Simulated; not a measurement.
TePt:

```
Pt Te
1.0
     1.98157    1.14406    6.66103
    -1.98157    1.14406    6.66103
     0.00000   -2.28812    6.66103
Pt Te
2 2
Cartesian
  0.0000 0.0000 2.5911
  0.0000 0.0000 17.3920
  0.0000 0.0000 8.0332
  0.0000 0.0000 11.9499
```

- Program: an electronic-structure code
- Task: single point
- Functional: PBE
- Potentials or basis: built-in PAW
- Cutoff: 420 eV (not typed: the program's choice for these potentials)
- k mesh: 8 × 8 × 8
- Occupations: fermi-dirac, width 0.05 eV
- Spin: no spin polarisation

On this cell: pressure 5.0 GPa; largest force 0.381 eV/Å; band gap on the k mesh none (metal or under the smearing width).

The same run follows on a disturbed copy (atoms moved at random, drawn with an rms of 0.05 Å):

```
CELL_PARAMETERS angstrom
1.98157 1.14406 6.66103
-1.98157 1.14406 6.66103
0.00000 -2.28812 6.66103
ATOMIC_POSITIONS crystal
Pt 0.12634 0.13698 0.12194
Pt 0.85946 0.88660 0.86838
Te 0.40562 0.39882 0.40234
Te 0.59421 0.59596 0.59999
```

Q: What does the disturbed cell give?

A: The energy (extrapolated to zero smearing) moves by +14.1 meV/atom; pressure 6.0 GPa; largest force 0.919 eV/Å; band gap on the k mesh none (metal or under the smearing width).

Forces in eV/Å, atoms in the order of the input:
```
Pt   0.124 -0.240  0.522
Pt   0.617 -0.156 -0.662
Te  -0.285  0.176 -0.624
Te  -0.456  0.220  0.764
```

Stress tensor (GPa, compression positive):
```
 6.64 -0.06  0.06
-0.06  6.34  0.24
 0.06  0.24  4.88
```

Run times: of two timed runs behind this (PBE single point; inputs of 4 atoms), the shorter took 15 s of wall time and the longer 1.7 min, on one thread of Intel Xeon at 2.3 GHz. Launch command: `dft run input.yaml --threads 1 --pin off --max-ram 3584MiB --backend cpu --events-out ev --progress --plain --runs-dir out`. The hosts were shared, so the times are rough. The program was a development build.
